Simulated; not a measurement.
## HfC: stiffness from a series of strains

```
CELL_PARAMETERS angstrom
0.00000 2.32500 2.32500
2.32500 0.00000 2.32500
2.32500 2.32500 0.00000
ATOMIC_POSITIONS crystal
Hf 0.50000 0.50000 0.50000
C 0.00000 0.00000 0.00000
```

Atom numbers follow the list: Hf1, C2.

Conventional cell: a = 4.650 Å, b = 4.650 Å, c = 4.650 Å, α = 90.00°, β = 90.00°, γ = 90.00°. Around Hf (atom 1) lie 6 C at 2.33 Å. C (atom 2) has 6 Hf at 2.33 Å as nearest neighbours.

The cell is COD entry 1539502, as deposited and not checked against the literature; nothing was relaxed.

Spin–orbit coupling is left out, though it moves levels of the heavy atoms by tenths of an eV or more.

These are results of DFT, PBE, all-electron LAPW, scalar-relativistic, not measurements.

The runs use a Γ-centred 15×15×15 k mesh, Fermi–Dirac smearing of 0.05 eV, basis error target 1 meV/atom, no spin polarisation.

The strain is applied along the Cartesian axes of the cell as listed (the other components stay zero). Fractional coordinates are held (clamped ions).

σ is the change of stress from the unstrained cell, whose pressure is 0.25 GPa (positive in compression); in σ tension is positive, so slopes are stress–strain coefficients at that pressure. In a metal the k mesh adds noise.

Only quantities that a quadratic follows smoothly over the whole series are listed; rougher ones are left out.

| εzz | σzz (GPa) | σxx (GPa) |
| --- | --- | --- |
| -0.0300 | -17.51 | -3.28 |
| -0.0200 | -11.00 | -2.18 |
| -0.0100 | -5.19 | -1.08 |
| 0.0000 | 0.00 | 0.00 |
| 0.0100 | 4.65 | 1.04 |
| 0.0300 | 12.60 | 2.95 |

**Question.** Fit the series and read off the stiffness at zero strain.

**Answer.** Least-squares fits y = p0 + p1 x + p2 x² to the rows give σzz (GPa): p1 = 500, p2 = -2700; σxx (GPa): p1 = 104, p2 = -180. So C11 = 500 GPa and C12 = 104 GPa, which gives B = (C11 + 2 C12)/3 = 236 GPa.

**Question.** One run, at εzz = 0.0200, is withheld. Predict its row.

**Answer.** The fits give 8.93, 2.01; the run gave 8.84, 2.02.

Run times: 7 timed runs behind this (inputs of 2 atoms) needed 17 to 41 s of wall time each (median 38 s), on one thread of Intel Xeon 6975P-C (Granite Rapids), where recorded. Launch command of the longest: `dft run input.yaml --threads 1 --pin off --max-ram 3072MiB --backend cpu --events-out ev --progress --plain --runs-dir out`. Some hosts were shared, and the program was a development build.
